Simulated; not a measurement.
# GaSe, space group R3m: a phonon calculation by linear response

With the DFT code, driven from Python.

Interactive session:
```pycon
>>> from pathlib import Path
>>> import dft as az
>>> import numpy as np
>>> from pymatgen.core import Lattice, Structure
>>> from pymatgen.io.ase import AseAtomsAdaptor
>>> pmg_structure = Structure(
...     Lattice([[1.88709, 1.089512, 8.704699], [-1.88709, 1.089512, 8.704699], [0.0, -2.179024, 8.704699]]),
...     ["Ga", "Ga", "Se", "Se"],
...     [
...         [0.953187, 0.953187, 0.953187],
...         [0.04646, 0.04646, 0.04646],
...         [0.242328, 0.242328, 0.242328],
...         [0.424025, 0.424025, 0.424025],
...     ],
... )
>>> crystal = az.Crystal.from_ase(AseAtomsAdaptor.get_atoms(pmg_structure))
>>> job = (
...     crystal.calculation()
...     .pseudopotentials("paw")
...     .occupations("fixed")
...     .scf(tolerance=1e-08)
...     .functional("PBEsol")
...     .kpoints(6, 6, 6)
...     .phonons("dfpt")
... )
>>> done = job.run(threads=1, runs_dir="runs")
DeckWarning: basis.ecutwfc = 420 eV, auto-derived from the records' recommended cutoffs: set by Ga (normal level)
>>> ph = done.phonons
>>> print("Gamma modes (1/cm):", " ".join(f"{w:.1f}" for w in ph.gamma_omega_inv_cm))
Gamma modes (1/cm): 0.0 0.0 0.0 54.5 54.5 123.9 202.5 202.5 208.1 208.1 234.3 300.8
>>> print("in meV:", " ".join(f"{w * 0.1239842:.2f}" for w in ph.gamma_omega_inv_cm))
in meV: 0.00 0.00 0.00 6.75 6.75 15.36 25.11 25.11 25.80 25.80 29.05 37.29
```

Caveats:
- The cell isn't relaxed first, so the values belong to this volume.
- No non-analytic term is added, so at the zone centre the longitudinal optical modes of a polar crystal aren't split off.
- The structure comes from a database of computed cells and needn't be a stable or known phase.
- Warnings are shown shortened and without file and line.
- The structure is taken as given; imaginary modes can come from an unrelaxed or unstable start.
- Timing: 14 min on 1 thread of Arm Neoverse V1, with other jobs on the host, peak memory 1.5 GiB.

(Lines on the test bed's own set-up are left out of the output.)
